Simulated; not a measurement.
# LuCuS2: what the numbers say

The computed numbers are results of PBEsol, scalar-relativistic (no spin polarisation) in a plane-wave PAW code at 420 eV, 10×10×6 k-mesh, Gaussian smearing of 0.05 eV. The datasets are the program's generated set soft_2.

The chain of runs began from a structure of the Materials Project database, expanded in volume; all values here are this work's own. Such entries can be computed or ordered models and not known phases.

The relaxed structure (symmetry read at 0.01 Å). It takes space group P3m1 (No. 156, trigonal). Conventional cell: a = 3.799 Å, b = 3.799 Å, c = 5.989 Å, α = 90.00°, β = 90.00°, γ = 120.00°. Cu (site symmetry 3m) is surrounded by 4 S at 2.27 to 2.30 Å. Lu (site symmetry 3m) is surrounded by 6 S at 2.60 to 2.72 Å. S (site symmetry 3m) is surrounded by 1 Cu at 2.27 Å and 3 Lu at 2.60 Å. S (site symmetry 3m) has 3 Cu at 2.30 Å as nearest neighbours. (Neighbours are counted to 15 % beyond the shortest distance.)

Task: Should it be a metal or an insulator?

Result: Formal charges Cu⁺, Lu³⁺, S²⁻ balance and leave closed shells on every ion, so a band insulator is expected, and the gap is 1.19 eV.

Task: What kind of gap is it?

Result: It is indirect: 1.19 eV, against 1.80 eV for the smallest direct gap. Within 0.6 eV of the edges the projected states are 54 % S 3p at the top of the valence band and 66 % Lu 5d at the bottom of the conduction band. The valence edge mixes anion p with metal states, so the bond is partly covalent and the gap isn't a plain transfer from S to Lu.

Task: What fixes the bond lengths?

Result: Shannon's ionic radii give a check on the bond lengths: Cu⁺ with 4 neighbours 0.60 Å + S²⁻ 1.84 Å (six-fold value) = 2.44 Å against a computed mean of 2.29 Å; Lu³⁺ with 6 neighbours 0.86 Å + S²⁻ 1.84 Å (six-fold value) = 2.70 Å against a computed mean of 2.66 Å. The largest miss is -6 %; bonds shorter than the sum are usual where the bond is partly covalent, as with large, soft anions.

Task: How stiff is it, in energy terms?

Result: B0·V0 = 89.4 GPa × 18.72 Å³ = 10.45 eV/atom sets the scale: near the minimum ΔE ≈ ½ B0 V0 x², with x = V/V0 − 1, and a pressure of 0.9 GPa squeezes the volume by about 1 %. At the ends of the curve: x = −4.0 % predicts 8.4 meV/atom and the run gives 9.0; x = +4.0 % predicts 8.3 meV/atom and the run gives 7.8. The lopsidedness is anharmonic: atoms resist being pushed together more than being pulled apart.

All results together:

| Quantity | Value |
| --- | --- |
| Volume | 18.71 Å³/atom |
| Band gap | 1.19 eV |
| Smallest direct gap | 1.80 eV |
| f electrons (orthogonalised atomic orbitals) | Lu 13.99 |
| Formation energy from the elements (0 K, uncorrected) | -1.39 eV/atom |
| Bulk modulus (Birch–Murnaghan) | 89 GPa |
| Pressure derivative B0′ | 4.6 |

Kohn–Sham gaps of semilocal functionals lie under measured ones, often by a third or more. Scalar-relativistic only: spin–orbit splittings of the heavy atoms' levels are missing.

Wall time of the runs with 4 atoms in the input, where recorded: PBEsol fixed-volume relaxation (4 runs), 44 to 49 s each; PBEsol single point, 57 s. They ran on 4 threads (processor not recorded). Launch command: `dft run input.yaml --threads 4 --pin off --max-ram 4096MiB --backend cpu --events-out ev --progress --plain --runs-dir out`. This isn't a like-for-like benchmark. The program was a development build.
